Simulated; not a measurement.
# K4BeP2 (database structure): how the settings move a relaxation, part 2 of 2

Question: which choices in the input matter for K4BeP2 (database structure)?

Reference level DFT r2SCAN, plane waves, PAW, scalar-relativistic, no spin polarisation. The steps go on from the part before.

### Step 5. Changed: dispersion d4

Input file input.yaml:

```yaml
crystal:
  lattice:
    - [5.543941, 0.0, 0.0]
    - [-2.771971, 4.801194, 0.0]
    - [0.0, -3.200793, 8.311278]
  atoms:
    - { symbol: P, position: [0.07885, 0.1577, 0.23655] }
    - { symbol: P, position: [0.92115, 0.8423, 0.76345] }
    - { symbol: K, position: [0.37662, 0.75324, 0.12986] }
    - { symbol: K, position: [0.62338, 0.24676, 0.87014] }
    - { symbol: K, position: [0.20862, 0.41724, 0.62586] }
    - { symbol: K, position: [0.79138, 0.58276, 0.37414] }
    - { symbol: Be, position: [0.0, 0.0, 0.0] }
  symmetry: { tolerance: 0.0003 }
kpoints:
  mp_grid: { grid: [4, 4, 4], shift: [0, 0, 0] }
magnetization:
  spin_polarized: false
scf:
  occupations: { method: fermi_dirac, width: 0.0123 }
hamiltonian:
  pseudopotentials: { kind: paw }
  xc: r2scan
  dispersion: d4
basis:
  ecutwfc: 500
output:
  forces: true
  stress: true
  eigenvalues: true
relax:
  max_steps: 40
  cell: {}
```

On the command line:

```console
$ dft run input.yaml --threads 1 --pin off --max-ram 2560MiB --backend cpu --events-out ev --progress --plain --runs-dir out
```

What it wrote:

```text
Warning: crystal.lattice misses the space group found at crystal.symmetry.tolerance 3.0e-4 in a digit that the deck types, which is why this is a warning: making the lattice exact moves one of its numbers by a whole unit of that number's last typed decimal, or more. The operation that it misses by the most changes a squared length by the fraction 7.23e-7. The run uses the lattice that is a stretch of the typed one, with no rotation, onto the one that keeps every operation to a double's rounding (on a very oblique basis the stretch itself rounds by more); the deck's lattice vector that moved farthest moved by 1.53e-6 Å. To run the lattice as typed, set crystal.symmetry.tolerance under 2.23e-7, the least fraction by which an operation that the lattice misses changes a squared length (the same key also sets how far an atom may lie from its image, so lowering it can lose operations that the atoms keep only within it), or set crystal.symmetry.detect: false (a key that needs symmetry detection or time reversal refuses this as the deck is read). crystal.lattice made exact, in Å and degrees: [[5.5439411483316245, 2.886751446527871e-7, 1.1117298137701845e-7], [-2.7719708241658036, 4.80119372720341, -9.220947137400766e-7], [3.103110130939091e-14, -3.2007944143606792, 8.31127857767256]]. Pasted over the deck's crystal.lattice, beside positions in fractional coordinates, it runs the same cell (given as lengths and angles, that cell in the form's own orientation, a rigid turn of the misfit's size from the one run here, for which a checkpoint.post_process_only pass over this run's state can be refused: where this run relaxes nothing, give such a pass this deck's own crystal.lattice, as typed; behind a relaxation, as crystal.lattice, the state's own cell, identity.cell in its checkpoint.json), and a matrix so pasted ends this notice, except on a very skew basis of the lattice, where the rounding of the pasted numbers themselves can read as a misfit: the cell is then moved again, and that move is told again. The lattice as run is in this notice's lattice.as_run_ang field (Run.prep()["deck_notices"] in Python, the deck_notice line of an events file, deck_notices of dft run --dry-run=json, or deck_notices in record.json in the deck's checkpoint.write directory).
Warning: RAYON_NUM_THREADS=1 ignored (pool sized by the plan → 1); use --threads N
Engine: dft, x86_64-unknown-linux-gnu
Pseudopotentials: kind: paw
Pseudopotential: P, paw, valence charge 5, recommended cutoff 500 eV (meta_gga), P.paw
Pseudopotential: K, paw, valence charge 9, recommended cutoff 500 eV (meta_gga), K.paw
Pseudopotential: Be, paw, valence charge 2, recommended cutoff 500 eV (meta_gga), Be.paw
Functional definition: r2SCAN
  parameter k0 = 0.174
  parameter k1 = 0.065
  parameter a1 = 4.9479
  exchange = r2scan_x(k0 = k0, k1 = k1, a1 = a1)
  correlation = r2scan_c
Crystal: 7 atoms, lattice volume = 221.226 Å³
Basis set: ecut = 500 eV, 5617 PW (Γ), exchange–correlation on 180×180×288 points (64 copies of the dense FFT grid, shifted against one another)
Bands: 31, of which v1, the nominal top of the filled ones, is band 24 counted from 1 (23 counted from 0)
Symmetry: 12 space group operations
Space group: R-3m (ITA 166), of the structure as read, at distance tolerance 1.8e-3 Å
k-points: 13 of 64
Non-local potential: P, projectors of the file, l = 0: 2, l = 1: 2, l = 2: 2
Non-local potential: K, projectors of the file, l = 0: 3, l = 1: 2, l = 2: 2
Non-local potential: Be, projectors of the file, l = 0: 2, l = 1: 2, l = 2: 1
PAW form: soft (Blöchl's): semilocal exchange-correlation on the pseudo side does not see the compensation charge
PAW frozen core: P, regenerated for the run's functional (the file was generated under x = pbe(κ = 0.804, μ = 0.2195149727645171), c = pbe(β = 0.06672455060314922))
PAW frozen core: K, regenerated for the run's functional (the file was generated under x = pbe(κ = 0.804, μ = 0.2195149727645171), c = pbe(β = 0.06672455060314922))
PAW frozen core: Be, regenerated for the run's functional (the file was generated under x = pbe(κ = 0.804, μ = 0.2195149727645171), c = pbe(β = 0.06672455060314922))
PAW one-centre angular grid: P, 302 points (default); XC on 160 Gauss nodes
PAW one-centre angular grid: K, 302 points (default); XC on 160 Gauss nodes
PAW one-centre angular grid: Be, 302 points (default); XC on 255 of its mesh's 2635 points in the sphere
Initial density: superposition of atomic densities (neutral atoms: chi_scale 0, normalization atom), corrected by the library's trained network
Initial wavefunctions: pseudopotential atomic-orbital guess
Functional: x = r2scan, c = r2scan; τ floored in thin density (d = 2e-4 eV/Å³)
SCF iter   1: F=—  HF=-7785.402821 eV  |F-HF|=—  |Δ(HF+E_count)|=         —  Δρ=3.27e-3  dr2=3.44e-2  dr2_τ=3.37e-2  ethr=1.77e-3  ⟨swp⟩=11.6  Hψ=2342  notcnv=0
preconditioner: auto → Resta (q_TF=auto, 2.115 Å⁻¹)  ε∞=2.3  [insulator: Δε(μ)=1.652 eV  Ē_g=13.718 eV  σ=0.012 eV  W_gap=1.00  n_scr=28 (ndim 8)  ℏωp=15.8 eV  f_vac=0.068  D(μ)=0.00/eV (n_scr^D=0)  ε∞_Penn≈2.3]
SCF iter   2: F=—  HF=-7785.446933 eV  |F-HF|=—  |Δ(HF+E_count)|=   4.41e-2  Δρ=1.71e-3  dr2=6.58e-3  dr2_τ=2.61e-4  ethr=7.16e-5  ⟨swp⟩=4.3  Hψ=998  notcnv=0  defer=30
SCF iter   3: F=—  HF=-7785.446735 eV  |F-HF|=—  |Δ(HF+E_count)|=   1.99e-4  Δρ=8.39e-4  dr2=1.20e-3  dr2_τ=4.48e-5  ethr=1.37e-5  ⟨swp⟩=3.0  Hψ=545  notcnv=0  defer=30
SCF iter   4: F=—  HF=-7785.446883 eV  |F-HF|=—  |Δ(HF+E_count)|=   1.48e-4  Δρ=1.33e-4  dr2=8.80e-5  dr2_τ=5.44e-6  ethr=2.50e-6  ⟨swp⟩=3.0  Hψ=694  notcnv=0  defer=30
SCF iter   5: F=—  HF=-7785.447027 eV  |F-HF|=—  |Δ(HF+E_count)|=   1.45e-4  Δρ=2.73e-5  dr2=3.82e-6  dr2_τ=1.20e-7  ethr=1.83e-7  ⟨swp⟩=2.8  Hψ=617  notcnv=0  defer=30
SCF iter   6: F=—  HF=-7785.447029 eV  |F-HF|=—  |Δ(HF+E_count)|=   1.10e-6  Δρ=6.06e-6  dr2=1.34e-7  dr2_τ=1.36e-8  ethr=7.95e-9  ⟨swp⟩=3.0  Hψ=702  notcnv=0  defer=30
SCF iter   7: F=-7785.447029 eV  HF=-7785.447029 eV  |F-HF|=1.76e-10  |Δ(HF+E_count)|=   7.20e-8  Δρ=1.62e-6  dr2=9.22e-9  dr2_τ=6.52e-10  ethr=2.08e-10  ⟨swp⟩=13.0  Hψ=1875  notcnv=0
SCF 1 converged in 7 iterations: F = -7785.447029 eV  dr2 = 9.22e-9
relax step   1: F+E_penalty+E_count = -7785.44702860 eV  Δ(F+E_penalty+E_count) = +0.000e0 eV  max|allowed force component| = 2.251e-1 eV/Å  Δτ_max = 0.0000 Å  P = +0.318 GPa  Ω = 221.226 Å³  (7 SCF iters, dr2 threshold 1.00e-7 eV, accepted)
Crystal: 7 atoms, lattice volume = 222.101 Å³
Initial density: handed on by an earlier stage of this run
Initial wavefunctions: those handed on with the density
iter 1 solved again at ethr=1.99e-6 eV; its pass at ethr=3.10e-3 eV (dr2=9.55e-4 eV) is discarded
SCF iter   1: F=—  HF=-7785.449231 eV  |F-HF|=—  |Δ(HF+E_count)|=         —  Δρ=3.83e-4  dr2=9.47e-4  dr2_τ=1.80e-3  ethr=1.99e-6  ⟨swp⟩=3.0  Hψ=2414  notcnv=0
preconditioner: auto → Resta (q_TF=auto, 2.114 Å⁻¹)  ε∞=2.3  [insulator: Δε(μ)=1.580 eV  Ē_g=13.709 eV  σ=0.012 eV  W_gap=1.00  n_scr=28 (ndim 8)  ℏωp=15.8 eV  f_vac=0.067  D(μ)=0.00/eV (n_scr^D=0)  ε∞_Penn≈2.3]
SCF iter   2: F=—  HF=-7785.450774 eV  |F-HF|=—  |Δ(HF+E_count)|=   1.54e-3  Δρ=1.40e-4  dr2=8.57e-5  dr2_τ=3.03e-6  ethr=1.97e-6  ⟨swp⟩=2.3  Hψ=810  notcnv=0
SCF iter   3: F=—  HF=-7785.450892 eV  |F-HF|=—  |Δ(HF+E_count)|=   1.18e-4  Δρ=6.78e-5  dr2=1.47e-5  dr2_τ=3.56e-7  ethr=1.78e-7  ⟨swp⟩=2.0  Hψ=480  notcnv=0
SCF iter   4: F=—  HF=-7785.450889 eV  |F-HF|=—  |Δ(HF+E_count)|=   2.84e-6  Δρ=1.41e-5  dr2=1.39e-6  dr2_τ=8.75e-8  ethr=3.07e-8  ⟨swp⟩=2.0  Hψ=507  notcnv=0
SCF iter   5: F=-7785.450889 eV  HF=-7785.450889 eV  |F-HF|=3.42e-8  |Δ(HF+E_count)|=   7.87e-8  Δρ=6.02e-6  dr2=1.39e-7  dr2_τ=4.51e-9  ethr=1.46e-9  ⟨swp⟩=7.8  Hψ=1717  notcnv=0
SCF 2 converged in 5 iterations: F = -7785.450889 eV  dr2 = 1.39e-7
relax step   2: F+E_penalty+E_count = -7785.45088899 eV  Δ(F+E_penalty+E_count) = -3.860e-3 eV  max|allowed force component| = 8.870e-2 eV/Å  Δτ_max = 0.0038 Å  P = +0.148 GPa  Ω = 222.101 Å³  energy of the carried Pulay correction = -5.578e-5 eV  (5 SCF iters, dr2 threshold 7.00e-7 eV, accepted)
Crystal: 7 atoms, lattice volume = 223.054 Å³
Basis set: ecut = 500 eV, 5665 PW (Γ), exchange–correlation on 180×180×288 points (64 copies of the dense FFT grid, shifted against one another)
iter 1 solved again at ethr=1.36e-6 eV; its pass at ethr=3.10e-3 eV (dr2=6.54e-4 eV) is discarded
SCF iter   1: F=—  HF=-7785.450336 eV  |F-HF|=—  |Δ(HF+E_count)|=         —  Δρ=3.11e-4  dr2=6.42e-4  dr2_τ=1.06e-3  ethr=1.36e-6  ⟨swp⟩=2.9  Hψ=2420  notcnv=0
preconditioner: auto → Resta (q_TF=auto, 2.112 Å⁻¹)  ε∞=2.3  [insulator: Δε(μ)=1.569 eV  Ē_g=13.699 eV  σ=0.012 eV  W_gap=1.00  n_scr=28 (ndim 8)  ℏωp=15.7 eV  f_vac=0.067  D(μ)=0.00/eV (n_scr^D=0)  ε∞_Penn≈2.3]
SCF iter   2: F=—  HF=-7785.451650 eV  |F-HF|=—  |Δ(HF+E_count)|=   1.31e-3  Δρ=1.11e-4  dr2=5.23e-5  dr2_τ=2.39e-6  ethr=1.34e-6  ⟨swp⟩=2.1  Hψ=807  notcnv=0
SCF iter   3: F=—  HF=-7785.451783 eV  |F-HF|=—  |Δ(HF+E_count)|=   1.33e-4  Δρ=5.62e-5  dr2=1.06e-5  dr2_τ=1.86e-7  ethr=1.09e-7  ⟨swp⟩=2.0  Hψ=471  notcnv=0
SCF iter   4: F=—  HF=-7785.451781 eV  |F-HF|=—  |Δ(HF+E_count)|=   1.36e-6  Δρ=1.36e-5  dr2=1.30e-6  dr2_τ=7.03e-8  ethr=2.21e-8  ⟨swp⟩=2.0  Hψ=507  notcnv=0
SCF iter   5: F=-7785.451781 eV  HF=-7785.451781 eV  |F-HF|=3.20e-8  |Δ(HF+E_count)|=   9.74e-8  Δρ=5.88e-6  dr2=1.42e-7  dr2_τ=3.54e-9  ethr=1.02e-9  ⟨swp⟩=8.2  Hψ=1712  notcnv=0
SCF 3 converged in 5 iterations: F = -7785.451781 eV  dr2 = 1.42e-7
relax step   3: F+E_penalty+E_count = -7785.45178138 eV  Δ(F+E_penalty+E_count) = -8.924e-4 eV  max|allowed force component| = 2.500e-3 eV/Å  Δτ_max = 0.0020 Å  P = +0.006 GPa  Ω = 223.054 Å³  energy of the carried Pulay correction = -1.163e-4 eV  (5 SCF iters, dr2 threshold 4.92e-7 eV, accepted)
Initial wavefunctions: pseudopotential atomic-orbital guess (no wavefunctions were taken with the density)
iter 1 solved again at ethr=5.19e-6 eV; its pass at ethr=3.10e-3 eV (dr2=2.49e-3 eV) is discarded
SCF iter   1: F=—  HF=-7785.451765 eV  |F-HF|=—  |Δ(HF+E_count)|=         —  Δρ=1.20e-5  dr2=1.70e-7  dr2_τ=9.84e-8  ethr=5.19e-6  ⟨swp⟩=5.1  Hψ=3396  notcnv=0
eigensolver tolerance schedule: the retry pair's looser diagonalisation over-reported the residual by 14656.81 of it (diagonalisation noise at an unbounded share of the residual, at the tolerance the schedule requests for it); recorded, not acted on — ethr = c·dr2/N_el stays at c = 1.0e-1
preconditioner: auto → Resta (q_TF=auto, 2.112 Å⁻¹)  ε∞=2.3  [insulator: Δε(μ)=1.578 eV  Ē_g=13.704 eV  σ=0.012 eV  W_gap=1.00  n_scr=28 (ndim 8)  ℏωp=15.7 eV  f_vac=0.067  D(μ)=0.00/eV (n_scr^D=0)  ε∞_Penn≈2.3]
SCF iter   2: F=—  HF=-7785.451893 eV  |F-HF|=—  |Δ(HF+E_count)|=   1.28e-4  Δρ=6.27e-6  dr2=5.83e-8  dr2_τ=8.43e-9  ethr=3.54e-10  ⟨swp⟩=3.8  Hψ=841  notcnv=0
SCF iter   3: F=—  HF=-7785.451893 eV  |F-HF|=—  |Δ(HF+E_count)|=   1.02e-8  Δρ=1.49e-6  dr2=1.29e-8  dr2_τ=5.76e-10  ethr=1.21e-10  ⟨swp⟩=2.8  Hψ=673  notcnv=0
SCF iter   4: F=—  HF=-7785.451893 eV  |F-HF|=—  |Δ(HF+E_count)|=   1.55e-9  Δρ=6.67e-7  dr2=1.10e-9  dr2_τ=1.24e-10  ethr=2.68e-11  ⟨swp⟩=2.2  Hψ=509  notcnv=0
SCF iter   5: F=—  HF=-7785.451893 eV  |F-HF|=—  |Δ(HF+E_count)|=  2.55e-11  Δρ=3.34e-7  dr2=2.92e-10  dr2_τ=1.91e-11  ethr=2.29e-12  ⟨swp⟩=2.0  Hψ=481  notcnv=0
SCF iter   6: F=-7785.451893 eV  HF=-7785.451893 eV  |F-HF|=1.82e-12  |Δ(HF+E_count)|=  1.27e-11  Δρ=7.02e-8  dr2=1.27e-11  dr2_τ=1.39e-12  ethr=1.00e-12  ⟨swp⟩=4.7  Hψ=1815  notcnv=0
SCF 4 converged in 6 iterations: F = -7785.451893 eV  dr2 = 1.27e-11
relax step   4: F+E_penalty+E_count = -7785.45189318 eV  Δ(F+E_penalty+E_count) = -1.118e-4 eV  max|allowed force component| = 2.420e-3 eV/Å  Δτ_max = 0.0000 Å  P = +0.006 GPa  Ω = 223.054 Å³  stress off target by 9.42e-3 GPa  SCF on the basis re-selected at this cell (its energy is not comparable with the rows above)  (6 SCF iters)
basis re-selected at this cell: Δ(F+E_penalty+E_count) = -1.118e-4 eV, ΔP = +0.000 GPa vs the last step (what re-selecting the basis moved, of the pressure what is left beyond the Pulay correction that the steps carried, after the strain that the cell walked since its last selection, with what the two solves' SCF thresholds leave and, on support functions, any second-order correction that the steps lacked; it is no measure of the basis error at this ecutwfc). This SCF's stress stands 9.42e-3 GPa from its target on what of the cell is left free (relax.cell.stress_tol is 5.00e-2 GPa) and its largest allowed force component is 2.42e-3 eV/Å (relax.f_tol is 1.00e-2 eV/Å): within both
SCF converged after 6 iterations
Free energy (F): -7785.451893 eV
Harris-Foulkes:  -7785.451893 eV  (|F-HF|=1.82e-12)
Internal energy: -7785.451893 eV  (E = F + TS)
E sigma→0 (E₀):  -7785.451893 eV
Fermi energy:    4.048143 eV
--- Per-component energies (eV) ---
  E_band       = -487.600186
  E_kinetic    = 1173.496932
  E_local      = -2663.469468  (includes V_loc(G=0)·N_el)
  E_nonlocal   = 122.313419
  E_hartree    = 921.197696
  E_xc         = -670.360201
  E_vxc        = -895.735888  (∫ρ·V_xc dr)
  E_paw        = -4364.207176  (= ΣΔE_a)
  E_vpaw       = -117.847372  (= ΣTr[D̂ρ^β])
  E_aug_tail   = -0.000008  (compensation charges beyond the density's cutoff)
  E_vtau       = 51.246765  (kinetic-family band-sum trace: ∫τ·v_τ [+ j·A + Jᵃ·Aᵃ] dr)
  E_ewald      = -2303.207800
  E_disp       = -0.236837  (pairwise vdW)
  E_core_change = -0.978452  (= ΣΔE_core)
  E_smearing   = -0.000000  (= −TS)
  E_closure    = -0.000000  (closes the sum)
  Σ components = -7785.451893   (vs F -7785.451893, Δ=0.00e0)
--- Forces (eV/Å), atoms counted from 1 ---
  atom   1  P     -0.00000000     0.00000000     0.00242004
  atom   2  P      0.00000000    -0.00000000    -0.00242004
  atom   3  K     -0.00000000     0.00000000     0.00005369
  atom   4  K      0.00000000    -0.00000000    -0.00005369
  atom   5  K     -0.00000000     0.00000000     0.00019842
  atom   6  K      0.00000000    -0.00000000    -0.00019842
  atom   7  Be     0.00000000     0.00000000     0.00000000
  max |Σ_I F_I| component: 9.83e-18 eV/Å
--- Stress (GPa, compression-positive) ---
        0.003981       0.000000      -0.000000
        0.000000       0.003981       0.000000
       -0.000000       0.000000       0.009418
  P = ⅓ Tr σ = 0.0058 GPa (0.058 kbar)
--- Band table (eV; the first three rows and the last of 13) ---
  k-point 0: bands = ["-28.3956", "-28.3696", "-28.3201", "-28.2945", "-11.2532", "-11.2113", "-11.1701", "-11.1701", "-11.0931", "-11.0762", "-11.0762", "-11.0640", "-11.0640", "-10.9971", "-10.9708", "-10.9708", "-5.5923", "-5.2216", "0.7725", "2.1527", "2.3586", "2.3586", "3.1985", "3.1985", "4.8226", "6.7347", "6.7347", "7.1701", "7.2333", "8.0593", "8.0593"]
  k-point 1: bands = ["-28.3951", "-28.3703", "-28.3200", "-28.2943", "-11.2539", "-11.2091", "-11.1634", "-11.1634", "-11.1054", "-11.1054", "-11.0820", "-11.0365", "-11.0365", "-11.0104", "-10.9758", "-10.9758", "-5.5591", "-5.2576", "0.8608", "1.9646", "2.3791", "2.3791", "3.1642", "3.1642", "5.1632", "6.6161", "6.7536", "6.7536", "7.4823", "8.0973", "8.0973"]
  k-point 2: bands = ["-28.3945", "-28.3711", "-28.3200", "-28.2942", "-11.2544", "-11.2073", "-11.1517", "-11.1517", "-11.1269", "-11.1269", "-11.0625", "-11.0320", "-11.0192", "-11.0192", "-10.9832", "-10.9832", "-5.5151", "-5.3042", "0.9773", "1.7636", "2.4013", "2.4013", "3.1283", "3.1283", "5.7005", "6.0788", "6.7737", "6.7737", "7.5882", "8.1304", "8.1304"]
  k-point 12: bands = ["-28.3840", "-28.3754", "-28.3139", "-28.3053", "-11.2863", "-11.2757", "-11.2276", "-11.1564", "-11.1223", "-11.1195", "-11.0943", "-11.0387", "-11.0217", "-10.9559", "-10.9553", "-10.9530", "-5.4144", "-5.1608", "0.9855", "1.8604", "2.1717", "2.2980", "2.8603", "3.0934", "5.6228", "6.5174", "6.7973", "7.2284", "7.5030", "8.4057", "8.4351"]
--- Relaxed structure (3 steps of the walk, 3 accepted, 1 SCFs on fresh bases) ---
  F+E_penalty+E_count = -7785.45189318 eV   max|allowed force component| = 2.420e-3 eV/Å   (the final SCF, on the basis selected at the relaxed cell)
  cell:  # Å, volume = 223.0545 Å³
    - [5.547968889266427, 2.8888487067001414e-7, 1.1125374990674819e-7]
    - [-2.773984694814833, 4.804681853067948, -9.227646268094903e-7]
    - [-1.0127092973650103e-9, -3.2031198214691803, 8.367819833888197]
  atoms:
    - { symbol: P, position: [0.0789971381396937, 0.1579942762793874, 0.23699141441908106] }
    - { symbol: P, position: [0.9210028618603063, 0.8420057237206127, 0.7630085855809189] }
    - { symbol: K, position: [0.3764023683924914, 0.7528047367849828, 0.12920710517747414] }
    - { symbol: K, position: [0.6235976316075087, 0.24719526321501745, 0.8707928948225259] }
    - { symbol: K, position: [0.20850127427372045, 0.41700254854744107, 0.6255038228211616] }
    - { symbol: K, position: [0.7914987257262796, 0.582997451452559, 0.3744961771788385] }
    - { symbol: Be, position: [2.4978401115222144e-28, 7.444228119140899e-35, -3.3411423185679365e-36] }
```

It took 65 s on 1 thread of an x86-64 CPU, shared host; peak memory 1.4 GiB.

The energy moves by -33.7 meV/atom, nearly all of it the dispersion term itself (-33.8 meV/atom); that offset belongs to the model and is no gain or loss of stability; the gap on the mesh goes from 1.55 to 1.58 eV and the final volume goes from 225.16 to 223.05 Å³.

### Step 6. Changing settings: symmetry.detect false, tolerance left out

Input file input.yaml:

```yaml
crystal:
  lattice:
    - [5.543941, 0.0, 0.0]
    - [-2.771971, 4.801194, 0.0]
    - [0.0, -3.200793, 8.311278]
  atoms:
    - { symbol: P, position: [0.07885, 0.1577, 0.23655] }
    - { symbol: P, position: [0.92115, 0.8423, 0.76345] }
    - { symbol: K, position: [0.37662, 0.75324, 0.12986] }
    - { symbol: K, position: [0.62338, 0.24676, 0.87014] }
    - { symbol: K, position: [0.20862, 0.41724, 0.62586] }
    - { symbol: K, position: [0.79138, 0.58276, 0.37414] }
    - { symbol: Be, position: [0.0, 0.0, 0.0] }
  symmetry: { detect: false }
kpoints:
  mp_grid: { grid: [4, 4, 4], shift: [0, 0, 0] }
magnetization:
  spin_polarized: false
scf:
  occupations: { method: fermi_dirac, width: 0.0123 }
hamiltonian:
  pseudopotentials: { kind: paw }
  xc: r2scan
basis:
  ecutwfc: 500
output:
  forces: true
  stress: true
  eigenvalues: true
relax:
  max_steps: 40
  cell: {}
```

On the command line:

```console
$ dft run input.yaml --threads 1 --pin off --max-ram 2560MiB --backend cpu --events-out ev --progress --plain --runs-dir out
```

What it wrote (excerpt; [...] marks lines left out):

```text
Warning: RAYON_NUM_THREADS=1 ignored (pool sized by the plan → 1); use --threads N
the start keeps a symmetry that the run doesn't impose, so 7 atoms are moved at random by 1.00e-2 Å, to let the relaxation leave a saddle point. relax.escape_saddle: false keeps them in place
[...]
Pseudopotentials: kind: paw
Pseudopotential: P, paw, valence charge 5, recommended cutoff 500 eV (meta_gga), P.paw
Pseudopotential: K, paw, valence charge 9, recommended cutoff 500 eV (meta_gga), K.paw
Pseudopotential: Be, paw, valence charge 2, recommended cutoff 500 eV (meta_gga), Be.paw
Functional definition: r2SCAN
[...]
WARN: the relaxation ended near the 12 symmetry operations of its rattled start. A stable structure does so, and so can a saddle point along a move or strain that wasn't checked. `relax.random_displacement` or `relax.escape_saddle: true` tries the moves, and a distorted `crystal.lattice` a strain
[...]
    - [-0.0003913209291833239, -3.216684931850871, 8.39086337172121]
  atoms:
    - { symbol: P, position: [0.07863770586859042, 0.1578389081174535, 0.23676310383909477] }
    - { symbol: P, position: [0.921733239385415, 0.8438385883832975, 0.7635626298572233] }
    - { symbol: K, position: [0.3769177306487116, 0.7538447065111449, 0.12995101519919686] }
    - { symbol: K, position: [0.6244036244276253, 0.24855846010717464, 0.870775229206787] }
    - { symbol: K, position: [0.20910390629317335, 0.4182531209789773, 0.6255891880626497] }
    - { symbol: K, position: [0.7917835505876027, 0.5838501953862081, 0.37489457393934306] }
    - { symbol: Be, position: [0.0002231179176958711, 0.0007735510821004341, 0.00011635105503369883] }
```

Wall time 3.3 min (1 thread of an x86-64 CPU, shared host); peak memory 1.4 GiB.

With the changed use of symmetry the energy agrees within 0.5 meV/atom. Cost: 3.3 min against 65 s.

### Step 7. Comparison

What follows sums up all 2 parts.

| run | ending | energy change | pressure (GPa) | gap (eV) | force (eV/Å) | cycles | time |
| --- | --- | --- | --- | --- | --- | --- | --- |
| reference | converged | 0 | 0.0 | 1.55 | 0.00 | 23 | 65 s |
| 1: n_extra_bands 8, ecutrho_ratio 4, xc_grid 2 | converged | 0.0 meV/atom | 0.0 | 1.55 | 0.00 | 25 | 47 s |
| 2: scf.algorithm direct_min | converged | 0.0 meV/atom | 0.0 | 1.55 | 0.00 | 23 | 2.7 min |
| 3: dispersion d4 | converged | -33.7 meV/atom (offset of the dispersion model) | 0.0 | 1.58 | 0.00 | 23 | 65 s |
| 4: symmetry.detect false, tolerance left out | converged | 0.0 meV/atom | 0.0 | 1.55 | 0.01 | 23 | 3.3 min |

What this shows: Of the converged runs whose energies compare with the reference's, none moves it noticeably. The gap spans 1.55 to 1.58 eV over the reference and the converged variants. Of the variants the dearest is «symmetry.detect false, tolerance left out» (3.3 min), the cheapest «n_extra_bands 8, ecutrho_ratio 4, xc_grid 2» (47 s), on a shared host.

These are semilocal Kohn-Sham gaps, which aren't the measured quantity. Such gaps usually fall short of the measured ones.
